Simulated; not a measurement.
**GdB2Rh3 with scf.eigensolver.kind, basis.precision, kpoints.mp_grid.grid changed**

All numbers are calculated (PBE, collinear spin, no spin-orbit coupling; PAW set soft_2, 420 eV, k-mesh 4×4×4 shifted by half a step), not measured. These are the settings of the reference run.

Cell:

```
cell
1.0
     2.7109   -4.6954   -3.1505
    -5.4218    0.0000   -3.1505
     2.7109    4.6954   -3.1505
Gd B Rh
3 6 9
Direct
  0.0000 0.0000 0.0000
  0.6667 0.6667 0.6667
  0.3333 0.3333 0.3333
  0.3333 0.6667 0.0000
  0.0000 0.3333 0.6667
  0.6667 0.0000 0.3333
  0.6667 0.3333 0.0000
  0.3333 0.0000 0.6667
  0.0000 0.6667 0.3333
  0.0000 0.5000 0.0000
  0.6667 0.1667 0.6667
  0.3333 0.8333 0.3333
  0.3333 0.3333 0.8333
  0.0000 0.0000 0.5000
  0.6667 0.6667 0.1667
  0.1667 0.6667 0.6667
  0.8333 0.3333 0.3333
  0.5000 0.0000 0.0000
```

The reference run of this cell is solved again as a single point with these keys changed:

| key | reference run | changed run |
| --- | --- | --- |
| scf.eigensolver.kind | not typed | davidson |
| basis.precision | not typed | f64 |
| kpoints.mp_grid.grid | [4, 4, 4] | [5, 5, 5] |

Q: How does the changed run end?

A: 

```
                                    quantity  reference run  changed run
energy, changed less reference (meV an atom)              0         -1.3
                              pressure (GPa)            0.0          0.0
                        largest force (eV/Å)           0.00         0.00
                        gap on the mesh (eV)           0.00         0.00
                     moment of the cell (μB)          20.85        21.12
```

The energy moves by 1.3 meV an atom (0.02 eV for the cell); most telling is the moment of the cell, from 20.85 to 21.12. It took 18 iterations.

Caveats: the reference run: Gd without a U keeps its half-filled shell, but its 4f levels lie too near the Fermi level; the reference run: open f or d shells may hold a state above the lowest; a single point, atoms not relaxed again.

Cost: 3 timed runs behind this (inputs of 6 to 18 atoms) needed 26 to 64 s of wall time each, on 8 threads of Arm Neoverse N1. Of these: PBE single point (18 atoms), 26 s; PBE cell relaxation (6 atoms), 47 s. Launch command: `dft run input.yaml --threads 8 --pin off --max-ram 14336MiB --backend cpu --events-out ev --progress --plain --runs-dir out`. This isn't a like-for-like benchmark. The hosts were shared, so the times are rough. The program was a development build.
